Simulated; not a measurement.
Crystal: LaS.

```xyz
2
Lattice="0.0000 2.9270 2.9270 2.9270 0.0000 2.9270 2.9270 2.9270 0.0000" Properties=species:S:1:pos:R:3 pbc="T T T"
La    0.0000    0.0000    0.0000
S     2.9270    2.9270    2.9270
```

* Program: an electronic-structure code
* Task: relaxation of cell and atoms
* Functional: PBEsol
* Dispersion: D4
* Potentials or basis: all-electron LAPW, scalar-relativistic
* Basis error allowed: 0.001 eV/atom
* k mesh: 8 × 8 × 8
* Occupations: fermi-dirac, width 0.05 eV
* Spin: no spin polarisation

At the start: volume 25.08 Å³/atom.

Problem. Where does the relaxation end?

Solution. Over 4 steps the energy falls by 11.2 meV/atom and the volume is 24.07 Å³/atom (-4.0 %); space group Fm-3m (No. 225, to 0.05 Å).

The path:
| step | energy change (eV) | largest force (eV/Å) | volume (Å³) |
| --- | --- | --- | --- |
| 1 | 0.0000 | 0.0000 | 50.15 |
| 2 | -0.0223 | 0.0000 | 48.34 |
| 3 | -0.0225 | 0.0000 | 48.14 |
| 4 | -0.0225 | 0.0000 | 48.14 |

Final structure:
```xyz
2
Lattice="0.0000 2.8873 2.8873 2.8873 0.0000 2.8873 2.8873 2.8873 0.0000" Properties=species:S:1:pos:R:3 pbc="T T T"
La    0.0000    0.0000    0.0000
S     2.8873    2.8873    2.8873
```

Timing: the PBEsol+D4 cell relaxation behind this (2 atoms in its input) took 11 s of wall time on 2 threads of Arm Neoverse V2, with a peak memory of 0.28 GiB. Command: `dft run input.yaml --threads 2 --pin off --max-ram 6144MiB --backend cpu --events-out ev --progress --plain --runs-dir out`. The host was shared with other jobs. The program was a development build.
